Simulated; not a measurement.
# Te2Pd (Merenskyite) (P-3m1): further runs

One crystal, Te2Pd (Merenskyite), is run at these levels: PBE; tasks: single point, relaxation of cell and atoms.

Program: an electronic-structure code. These are calculated values, not measurements. Logs are shortened: lines on timing, memory, paths and dates and some standing lists are left out, and cuts for length are marked.

### Step 1. The structure

It takes space group P-3m1 (No. 164, trigonal). Conventional cell: a = 4.037 Å, b = 4.037 Å, c = 5.126 Å, α = 90.00°, β = 90.00°, γ = 120.00°. Te (site symmetry 3m) has 3 Pd at 2.66 Å as nearest neighbours. Pd (site symmetry -3m) has 6 Te at 2.66 Å as nearest neighbours.

### Step 2. Single point, PBE

The input, input.yaml:

```yaml
crystal:
  lattice:
    - [4.0365, 0.0, 0.0]
    - [-2.01825, 3.4957115424, 0.0]
    - [0.0, 0.0, 5.1262]
  atoms:
    - { symbol: Te, position: [0.6666666667, 0.3333333333, 0.75] }
    - { symbol: Te, position: [0.3333333333, 0.6666666667, 0.25] }
    - { symbol: Pd, position: [0.0, 0.0, 0.0] }
hamiltonian:
  xc: pbe
  pseudopotentials: { kind: paw }
kpoints:
  mp_grid: { grid: [8, 8, 5] }
scf:
  occupations: { method: gaussian, width: 0.011 }
output:
  forces: true
  stress: true
  eigenvalues: true
```

Potentials or basis: built-in PAW.

Launch:

```
$ dft run input.yaml --threads 2 --pin off --max-ram 5632MiB --backend cpu --events-out ev --progress --plain --runs-dir out
```

Standard output:

```text
Warning: RAYON_NUM_THREADS=2 ignored (pool sized by the plan → 2); use --threads N
Engine: dft, aarch64-unknown-linux-gnu
Pseudopotentials: kind: paw
Pseudopotential: Te, paw, valence charge 16, recommended cutoff 420 eV (normal), Te.paw
Pseudopotential: Pd, paw, valence charge 18, recommended cutoff 420 eV (normal), Pd.paw
Functional definition: PBE
  parameter kappa = 0.804
  parameter beta = 0.06672455060314922
  exchange = pbe_x(kappa = kappa, mu = beta*pi^2/3)
  correlation = pbe_c(beta = beta)
Crystal: 3 atoms, lattice volume = 72.333 Å³
Basis set: ecut = 420 eV, 1409 PW (Γ), exchange–correlation on 54×54×72 points (8 copies of the dense FFT grid, shifted against one another)
Bands: 30, of which v1, the nominal top of the filled ones, is band 25 counted from 1 (24 counted from 0)
Symmetry: 12 space group operations
Space group: P-3m1 (ITA 164), of the structure as read, at distance tolerance 4.2e-5 Å
k-points: 40 of 320
Non-local potential: Te, projectors of the file, l = 0: 2, l = 1: 2, l = 2: 2, l = 3: 2
Non-local potential: Pd, projectors of the file, l = 0: 2, l = 1: 2, l = 2: 2, l = 3: 1
PAW form: soft (Blöchl's): semilocal exchange-correlation on the pseudo side does not see the compensation charge
PAW one-centre angular grid: Te, 590 points (default); XC on 64 Gauss nodes
PAW one-centre angular grid: Pd, 590 points (default); XC on 64 Gauss nodes
Initial density: superposition of atomic densities (neutral atoms: chi_scale 0, normalization atom), corrected by the library's trained network
Initial wavefunctions: pseudopotential atomic-orbital guess
Functional: x = pbe(κ = 0.804, μ = 0.2195149727645171), c = pbe(β = 0.06672455060314922)
SCF iter   1: F=—  HF=-20933.618234 eV  |F-HF|=—  |Δ(HF+E_count)|=         —  Δρ=2.54e-3  dr2=6.97e-3  ethr=1.77e-3  ⟨swp⟩=6.9  Hψ=5371  notcnv=0
preconditioner: auto → LDOS  [metal: Δε(μ)=0.005 eV  Ē_g=8.989 eV  σ=0.011 eV  W_gap=0.23  n_scr=22 (ndim 8)  ℏωp=20.5 eV  f_vac=0.014  D(μ)=5.56/eV (n_scr^D=60)  β→1.0]
SCF iter   2: F=—  HF=-20933.618972 eV  |F-HF|=—  |Δ(HF+E_count)|=   7.38e-4  Δρ=1.33e-3  dr2=2.03e-3  ethr=1.39e-5  ⟨swp⟩=2.1  Hψ=2126  notcnv=0  defer=38
SCF iter   3: F=—  HF=-20933.618948 eV  |F-HF|=—  |Δ(HF+E_count)|=   2.37e-5  Δρ=8.07e-4  dr2=7.01e-4  ethr=4.06e-6  ⟨swp⟩=2.0  Hψ=1317  notcnv=0  defer=38
SCF iter   4: F=—  HF=-20933.618853 eV  |F-HF|=—  |Δ(HF+E_count)|=   9.49e-5  Δρ=2.26e-4  dr2=3.93e-5  ethr=1.40e-6  ⟨swp⟩=2.0  Hψ=1453  notcnv=0  defer=38
SCF iter   5: F=—  HF=-20933.618863 eV  |F-HF|=—  |Δ(HF+E_count)|=   1.03e-5  Δρ=9.30e-5  dr2=6.09e-6  ethr=7.86e-8  ⟨swp⟩=2.0  Hψ=2022  notcnv=0  defer=38
SCF iter   6: F=—  HF=-20933.618863 eV  |F-HF|=—  |Δ(HF+E_count)|=   5.26e-7  Δρ=4.21e-5  dr2=1.73e-6  ethr=1.22e-8  ⟨swp⟩=2.0  Hψ=2000  notcnv=0  defer=38
SCF iter   7: F=—  HF=-20933.618863 eV  |F-HF|=—  |Δ(HF+E_count)|=   2.93e-7  Δρ=1.05e-5  dr2=1.35e-7  ethr=3.45e-9  ⟨swp⟩=2.0  Hψ=2000  notcnv=0  defer=38
SCF iter   8: F=-20933.618863 eV  HF=-20933.618863 eV  |F-HF|=2.78e-9  |Δ(HF+E_count)|=   6.17e-9  Δρ=3.14e-6  dr2=6.95e-9  ethr=2.00e-10  ⟨swp⟩=8.5  Hψ=4875  notcnv=0
SCF 1 converged in 8 iterations: F = -20933.618863 eV  dr2 = 6.95e-9
SCF converged after 8 iterations
Free energy (F): -20933.618863 eV
Harris-Foulkes:  -20933.618863 eV  (|F-HF|=2.78e-9)
Internal energy: -20933.618561 eV  (E = F + TS)
E sigma→0 (E₀):  -20933.618712 eV
Entropy (-TS):   -0.000302 eV (-0.101 meV/atom)
Fermi energy:    13.183301 eV
--- Per-component energies (eV) ---
  E_band       = -680.121582
  E_kinetic    = 878.246621
  E_local      = -4850.776893  (includes V_loc(G=0)·N_el)
  E_nonlocal   = -404.179855
  E_hartree    = 2604.383439
  E_xc         = -419.295343
  E_vxc        = -422.735909  (∫ρ·V_xc dr)
  E_paw        = -13075.015284  (= ΣΔE_a)
  E_vpaw       = -1089.442564  (= ΣTr[D̂ρ^β])
  E_aug_tail   = -0.000127  (compensation charges beyond the density's cutoff)
  E_ewald      = -5666.981118
  E_smearing   = -0.000302  (= −TS)
  E_closure    = 0.000000  (closes the sum)
  Σ components = -20933.618863   (vs F -20933.618863, Δ=0.00e0)
--- Forces (eV/Å), atoms counted from 1 ---
  atom   1  Te    -0.00000000     0.00000000    -0.94400326
  atom   2  Te     0.00000000    -0.00000000     0.94400326
  atom   3  Pd     0.00000000     0.00000000     0.00000000
  max |Σ_I F_I| component: 1.11e-16 eV/Å
--- Stress (GPa, compression-positive) ---
        7.298813      -0.000000       0.000000
       -0.000000       7.298813       0.000000
        0.000000       0.000000       6.086720
  P = ⅓ Tr σ = 6.8948 GPa (68.948 kbar)
--- Band table (eV; the first three rows and the last of 40) ---
  k-point 0: bands = ["-72.2572", "-38.0403", "-38.0403", "-37.9084", "-24.2484", "-24.2484", "-24.2443", "-24.2392", "-24.2233", "-24.2233", "-24.2115", "-24.2115", "-24.2088", "-24.2088", "-0.5663", "2.8508", "6.8948", "7.6788", "7.6788", "9.4676", "9.4676", "10.7407", "12.9476", "12.9476", "13.9923", "13.9923", "14.9192", "16.1478", "18.4007", "19.4643"]
  k-point 1: bands = ["-72.2572", "-38.0403", "-38.0403", "-37.9084", "-24.2464", "-24.2464", "-24.2437", "-24.2396", "-24.2268", "-24.2268", "-24.2114", "-24.2114", "-24.2073", "-24.2073", "-0.3807", "2.2798", "7.5931", "7.7077", "7.7077", "9.4567", "9.4567", "10.8053", "12.6629", "12.6629", "14.0847", "14.3821", "14.3821", "16.4775", "18.8842", "19.1117"]
  k-point 2: bands = ["-72.2572", "-38.0403", "-38.0403", "-37.9084", "-24.2424", "-24.2412", "-24.2412", "-24.2408", "-24.2339", "-24.2339", "-24.2114", "-24.2114", "-24.2056", "-24.2056", "0.1110", "1.3234", "7.7558", "7.7558", "8.6969", "9.4410", "9.4410", "11.0992", "12.3478", "12.3478", "12.6300", "14.9156", "14.9156", "17.4232", "18.6136", "18.6136"]
  k-point 39: bands = ["-72.2571", "-38.0426", "-38.0419", "-37.9082", "-24.2458", "-24.2456", "-24.2419", "-24.2323", "-24.2307", "-24.2302", "-24.2100", "-24.2086", "-24.2083", "-24.2056", "1.5946", "1.7114", "7.1379", "7.4387", "8.3472", "8.9646", "9.3079", "9.6423", "9.8303", "10.4382", "10.7444", "14.9242", "15.4614", "19.3986", "19.7448", "20.7906"]
```

Run time: 2.7 s. Hardware: 2 threads of Arm Neoverse V1, shared host; peak memory 0.38 GiB.

What came out:

```
Free energy            : -20933.6189 eV
Pressure               : 6.9 GPa
Largest force          : 0.944 eV/Å
Band gap on the k mesh : none (metal or under the smearing width)
```

Forces in eV/Å, atoms in the order of the input:
```
Te   0.000  0.000 -0.944
Te   0.000  0.000  0.944
Pd   0.000  0.000  0.000
```

Caveat: the cell's inner coordinates are idealised or old, which leaves forces on the atoms.

### Step 3. Relaxation of cell and atoms, PBE

Changes to input.yaml since step 2:

```diff
@@ -15,3 +15,3 @@
 scf:
-  occupations: { method: gaussian, width: 0.011 }
+  occupations: { method: fermi_dirac, width: 0.05 }
 output:
@@ -19,2 +19,9 @@
   stress: true
-  eigenvalues: true
+  write_density: true
+  write_potential: true
+  elf: true
+  volumetric_format: npy
+relax:
+  f_tol: 0.01
+  max_steps: 40
+  cell: { stress_tol: 0.05 }
```

Potentials or basis: built-in PAW.

Launch:

```
$ dft run input.yaml --threads 2 --pin off --max-ram 5632MiB --backend cpu --events-out ev --progress --plain --runs-dir out
```

Standard output:

```text
Warning: RAYON_NUM_THREADS=2 ignored (pool sized by the plan → 2); use --threads N
[... 9 set-up lines as earlier in the session ...]
Crystal: 3 atoms, lattice volume = 72.333 Å³
Basis set: ecut = 420 eV, 1409 PW (Γ), exchange–correlation on 54×54×72 points (8 copies of the dense FFT grid, shifted against one another)
Bands: 30, of which v1, the nominal top of the filled ones, is band 25 counted from 1 (24 counted from 0)
[... 2 set-up lines as earlier in the session ...]
k-points: 40 of 320
[... 8 set-up lines as earlier in the session ...]
SCF iter   1: F=—  HF=-20933.626955 eV  |F-HF|=—  |Δ(HF+E_count)|=         —  Δρ=2.51e-3  dr2=6.63e-3  ethr=1.77e-3  ⟨swp⟩=6.5  Hψ=5276  notcnv=0
preconditioner: auto → LDOS  [metal: Δε(μ)=0.043 eV  Ē_g=8.983 eV  σ=0.050 eV  W_gap=0.21  n_scr=22 (ndim 8)  ℏωp=20.5 eV  f_vac=0.014  D(μ)=1.93/eV (n_scr^D=20)  β→1.0]
SCF iter   2: F=—  HF=-20933.627562 eV  |F-HF|=—  |Δ(HF+E_count)|=   6.07e-4  Δρ=5.29e-4  dr2=1.20e-4  ethr=1.33e-5  ⟨swp⟩=2.0  Hψ=2129  notcnv=0  defer=2
SCF iter   3: F=—  HF=-20933.627654 eV  |F-HF|=—  |Δ(HF+E_count)|=   9.26e-5  Δρ=3.89e-4  dr2=9.54e-5  ethr=2.41e-7  ⟨swp⟩=2.0  Hψ=2197  notcnv=0  defer=2
SCF iter   4: F=—  HF=-20933.627632 eV  |F-HF|=—  |Δ(HF+E_count)|=   2.22e-5  Δρ=4.06e-5  dr2=1.07e-6  ethr=1.91e-7  ⟨swp⟩=2.0  Hψ=2140  notcnv=0  defer=2
SCF iter   5: F=—  HF=-20933.627632 eV  |F-HF|=—  |Δ(HF+E_count)|=   4.31e-7  Δρ=1.02e-5  dr2=1.12e-7  ethr=2.14e-9  ⟨swp⟩=3.0  Hψ=2483  notcnv=0  defer=2
SCF iter   6: F=-20933.627632 eV  HF=-20933.627632 eV  |F-HF|=1.73e-8  |Δ(HF+E_count)|=  5.49e-10  Δρ=5.22e-6  dr2=2.24e-8  ethr=2.00e-10  ⟨swp⟩=9.1  Hψ=7692  notcnv=0
SCF 1 converged in 6 iterations: F = -20933.627632 eV  dr2 = 2.24e-8
relax step   1: F+E_penalty+E_count = -20933.62763240 eV  Δ(F+E_penalty+E_count) = +0.000e0 eV  max|allowed force component| = 9.428e-1 eV/Å  Δτ_max = 0.0000 Å  P = +6.872 GPa  Ω = 72.333 Å³  (6 SCF iters, dr2 threshold 1.00e-7 eV, accepted)
Crystal: 3 atoms, lattice volume = 77.722 Å³
Basis set: ecut = 420 eV, 1505 PW (Γ), exchange–correlation on 54×54×72 points (8 copies of the dense FFT grid, shifted against one another)
[... 52 lines left out ...]
iter 1 solved again at ethr=6.05e-8 eV; its pass at ethr=3.10e-3 eV (dr2=3.03e-5 eV) is discarded
SCF iter   1: F=—  HF=-20933.755475 eV  |F-HF|=—  |Δ(HF+E_count)|=         —  Δρ=3.96e-4  dr2=2.96e-6  ethr=6.05e-8  ⟨swp⟩=3.9  Hψ=8433  notcnv=0
preconditioner: auto → LDOS  [metal: Δε(μ)=0.044 eV  Ē_g=8.594 eV  σ=0.050 eV  W_gap=0.22  n_scr=22 (ndim 8)  ℏωp=20.0 eV  f_vac=0.011  D(μ)=1.95/eV (n_scr^D=20)  β→1.0]
SCF iter   2: F=—  HF=-20933.756677 eV  |F-HF|=—  |Δ(HF+E_count)|=   1.20e-3  Δρ=2.21e-5  dr2=2.29e-7  ethr=5.92e-9  ⟨swp⟩=2.0  Hψ=2161  notcnv=0
SCF iter   3: F=—  HF=-20933.756677 eV  |F-HF|=—  |Δ(HF+E_count)|=   1.48e-7  Δρ=1.02e-5  dr2=6.64e-8  ethr=4.57e-10  ⟨swp⟩=2.0  Hψ=2202  notcnv=0
SCF iter   4: F=—  HF=-20933.756677 eV  |F-HF|=—  |Δ(HF+E_count)|=   3.23e-8  Δρ=2.02e-6  dr2=3.46e-9  ethr=1.33e-10  ⟨swp⟩=2.0  Hψ=1996  notcnv=0
SCF iter   5: F=—  HF=-20933.756677 eV  |F-HF|=—  |Δ(HF+E_count)|=  9.97e-10  Δρ=1.00e-6  dr2=8.76e-10  ethr=6.93e-12  ⟨swp⟩=2.0  Hψ=2040  notcnv=0
SCF iter   6: F=-20933.756677 eV  HF=-20933.756677 eV  |F-HF|=4.37e-11  |Δ(HF+E_count)|=  2.07e-10  Δρ=1.45e-7  dr2=9.98e-12  ethr=1.00e-12  ⟨swp⟩=5.4  Hψ=6877  notcnv=0
SCF 6 converged in 6 iterations: F = -20933.756677 eV  dr2 = 9.98e-12
relax step   6: F+E_penalty+E_count = -20933.75667695 eV  Δ(F+E_penalty+E_count) = -8.251e-4 eV  max|allowed force component| = 6.681e-3 eV/Å  Δτ_max = 0.0000 Å  P = -0.006 GPa  Ω = 75.978 Å³  stress off target by 1.37e-2 GPa  SCF on the basis re-selected at this cell (its energy is not comparable with the rows above)  (6 SCF iters)
basis re-selected at this cell: Δ(F+E_penalty+E_count) = -8.251e-4 eV, ΔP = -0.009 GPa vs the last step (what re-selecting the basis moved, of the pressure what is left beyond the Pulay correction that the steps carried, after the strain that the cell walked since its last selection, with what the two solves' SCF thresholds leave and, on support functions, any second-order correction that the steps lacked; it is no measure of the basis error at this ecutwfc). The dense FFT grid was sized anew with the basis: this SCF ran on 30×30×36 points, the steps before it on 27×27×36, so part of this shift can come from that change (see relax.cell in the input reference). This SCF's stress stands 1.37e-2 GPa from its target on what of the cell is left free (relax.cell.stress_tol is 5.00e-2 GPa) and its largest allowed force component is 6.68e-3 eV/Å (relax.f_tol is 1.00e-2 eV/Å): within both
SCF converged after 6 iterations
Free energy (F): -20933.756677 eV
Harris-Foulkes:  -20933.756677 eV  (|F-HF|=4.37e-11)
Internal energy: -20933.741117 eV  (E = F + TS)
E sigma→0 (E₀):  -20933.748897 eV
Entropy (-TS):   -0.015560 eV (-5.187 meV/atom)
Fermi energy:    12.164853 eV
--- Per-component energies (eV) ---
  E_band       = -716.427122
  E_kinetic    = 874.286552
  E_local      = -4877.534178  (includes V_loc(G=0)·N_el)
  E_nonlocal   = -404.053786
  E_hartree    = 2600.221503
  E_xc         = -417.391844
  E_vxc        = -420.148251  (∫ρ·V_xc dr)
  E_paw        = -13074.946704  (= ΣΔE_a)
  E_vpaw       = -1089.420453  (= ΣTr[D̂ρ^β])
  E_aug_tail   = -0.000144  (compensation charges beyond the density's cutoff)
  E_ewald      = -5634.322516
  E_smearing   = -0.015560  (= −TS)
  E_closure    = 0.000000  (closes the sum)
  Σ components = -20933.756677   (vs F -20933.756677, Δ=0.00e0)
--- Forces (eV/Å), atoms counted from 1 ---
  atom   1  Te    -0.00000000     0.00000000     0.00668139
  atom   2  Te     0.00000000     0.00000000    -0.00668139
  atom   3  Pd     0.00000000     0.00000000     0.00000000
  max |Σ_I F_I| component: 1.45e-19 eV/Å
--- Stress (GPa, compression-positive) ---
       -0.001559      -0.000000      -0.000000
       -0.000000      -0.001559      -0.000000
       -0.000000      -0.000000      -0.013704
  P = ⅓ Tr σ = -0.0056 GPa (-0.056 kbar)
--- Band table (eV; the first three rows and the last of 40) ---
  k-point 0: bands = ["-72.8656", "-38.6214", "-38.6214", "-38.5445", "-25.1170", "-25.1167", "-25.1167", "-25.1123", "-25.0955", "-25.0955", "-25.0782", "-25.0782", "-25.0772", "-25.0772", "-1.0572", "1.9977", "6.3425", "7.3344", "7.3344", "8.9250", "8.9250", "9.9146", "12.0591", "12.0591", "12.8105", "12.8105", "13.9082", "15.2972", "17.0742", "18.5753"]
  k-point 1: bands = ["-72.8656", "-38.6214", "-38.6214", "-38.5445", "-25.1168", "-25.1152", "-25.1152", "-25.1124", "-25.0980", "-25.0980", "-25.0779", "-25.0779", "-25.0766", "-25.0766", "-0.8709", "1.4823", "6.9964", "7.3687", "7.3687", "8.9147", "8.9147", "9.9564", "11.6927", "11.6927", "13.0242", "13.2740", "13.2740", "15.6429", "17.6554", "18.2392"]
  k-point 2: bands = ["-72.8656", "-38.6214", "-38.6214", "-38.5445", "-25.1164", "-25.1127", "-25.1113", "-25.1113", "-25.1030", "-25.1030", "-25.0778", "-25.0778", "-25.0755", "-25.0755", "-0.3313", "0.5311", "7.4264", "7.4264", "8.1152", "8.9007", "8.9007", "10.1593", "11.3339", "11.3339", "11.5649", "13.8334", "13.8334", "16.5538", "17.7562", "17.7562"]
  k-point 39: bands = ["-72.8655", "-38.6232", "-38.6227", "-38.5444", "-25.1170", "-25.1163", "-25.1123", "-25.1036", "-25.1022", "-25.1011", "-25.0775", "-25.0765", "-25.0762", "-25.0747", "0.8826", "1.0362", "6.6813", "6.9133", "7.8337", "8.3689", "8.6979", "9.0442", "9.1628", "9.7030", "9.9592", "13.8449", "14.3565", "18.2761", "18.6254", "19.6745"]
--- Relaxed structure (5 steps of the walk, 4 accepted, 1 SCFs on fresh bases) ---
  F+E_penalty+E_count = -20933.75667695 eV   max|allowed force component| = 6.681e-3 eV/Å   (the final SCF, on the basis selected at the relaxed cell)
  cell:  # Å, volume = 75.9778 Å³
    - [4.101825941863905, -8.707099877633433e-34, 9.973508357029654e-18]
    - [-2.0509129709319525, 3.5522854675561737, -4.986754178514828e-18]
    - [1.2665972634616387e-17, -8.530212210715827e-33, 5.21436597125371]
  atoms:
    - { symbol: Te, position: [0.6666666666666666, 0.3333333333333333, 0.737554463893298] }
    - { symbol: Te, position: [0.3333333333333333, 0.6666666666666666, 0.2624455361067021] }
    - { symbol: Pd, position: [1.3932820334104757e-34, 0.0, -2.820028279519604e-20] }
```

rho_z.tsv:

```text
# z_ang	rho[e/angstrom^3]
# format = dft-planar-average/11
# lattice	4.101825942	-0.000000000	0.000000000
# lattice	-2.050912971	3.552285468	-0.000000000
# lattice	0.000000000	-0.000000000	5.214365971
# sites	3
# site	52	2.050912971	1.184095156	3.845878898
# site	52	0.000000000	2.368190312	1.368487073
# site	46	0.000000000	0.000000000	-0.000000000
0.000000	1.253396e0
0.144843	1.191857e0
0.289687	1.026615e0
0.434530	8.062270e-1
0.579374	6.025582e-1
0.724217	5.078582e-1
[... 28 lines left out ...]
4.924679	1.026615e0
5.069522	1.191857e0
```

Run time: 15 s. Hardware: 2 threads of Arm Neoverse V1, shared host; peak memory 0.41 GiB.

Results:

- Free energy: -20933.7567 eV
- Relaxed volume: 25.33 Å³/atom
- Relaxed cell: a = 4.102 Å, b = 4.102 Å, c = 5.214 Å, α = 90.00°, β = 90.00°, γ = 120.00°
- Space group after relaxing (to 0.05 Å): P-3m1 (No. 164)
- Energy gained by relaxing: 43.0 meV/atom
- Ionic steps: 5
- Pressure after relaxing: 0.0 GPa
- Largest force after relaxing: 0.007 eV/Å
- Band gap on the k mesh: none (metal or under the smearing width)

Forces in eV/Å, atoms in the order of the input:
```
Te   0.000  0.000  0.007
Te   0.000  0.000 -0.007
Pd   0.000  0.000  0.000
```

Step by step:
```tsv
step	energy change (eV)	largest force (eV/Å)	volume (Å³)
1	0.0000	0.9428	72.33
2	-0.1226	0.1069	77.33
3	-0.1282	0.0133	76.06
4	-0.1282	0.0068	75.98
5	-0.1290	0.0067	75.98
```

Final structure:
```
Te Pd
1.0
     4.10183    0.00000    0.00000
    -2.05091    3.55229    0.00000
     0.00000    0.00000    5.21437
Te Pd
2 1
Direct
  0.66667 0.33333 0.73755
  0.33333 0.66667 0.26245
  0.00000 0.00000 0.00000
```

Caveat: the plane-wave basis is chosen anew once the cell has moved, so the energies of steps on either side of that aren't comparable.
